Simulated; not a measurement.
LiH₂N — 14N nuclear quadrupole resonance

Cell: a computed structure from the Materials Project (it need not be an observed phase).

Space group I-4 (No. 82); a = 4.9358, c = 10.1979 Å.

| site | Wyckoff | site symmetry | x | y | z |
| --- | --- | --- | --- | --- | --- |
| Li1 | 2d | -4.. | 0.5000 | 0.0000 | 0.2500 |
| Li2 | 4f | 2.. | 0.5000 | 0.0000 | 0.4934 |
| Li4 | 2a | -4.. | 0.0000 | 0.0000 | 0.0000 |
| H5 | 8g | 1 | 0.5833 | 0.3345 | 0.8761 |
| H9 | 8g | 1 | 0.2699 | 0.6131 | 0.3074 |
| N | 8g | 1 | 0.2308 | 0.7542 | 0.8844 |

One atom of each set is listed; the run and its k-mesh use a cell of 16 atoms with edges of 6.18, 6.18, 6.18 Å.

Method: Kohn–Sham DFT, PBE, plane waves and PAW, scalar-relativistic, 420 eV cutoff, Γ-centred 8×8×8 k-points, Fermi–Dirac smearing 0.02 eV.

14N: I = 1, Q = 20.44 mb (year-2017 value). Static lattice, zero field.

**Question.** The simulated lines lie at 1.49, 1.83, 3.32 MHz. What are |C_Q|, η and |V_zz| at N?

**Answer.** For I = 1 the lines are ν± = (3/4)|C_Q|(1 ± η/3) and ν₀ = |C_Q|η/2. Here |C_Q| = 3.44 MHz, η = 0.87 and |V_zz| = 6.96 × 10²¹ V/m². The calculation gives V_zz negative; the lines don't show the sign. The site has 2 H at 1.02 Å, 4 Li at 2.03–2.19 Å.

Run time: the run behind this (16 atoms in its input) needed 18 s of wall time on one thread of Intel Xeon 6975P-C (Granite Rapids). Launch command: `dft run input.yaml --threads 1 --pin off --max-ram 2560MiB --backend cpu --events-out ev --progress --plain --runs-dir out`. The host was shared with other jobs. The program was a development build.
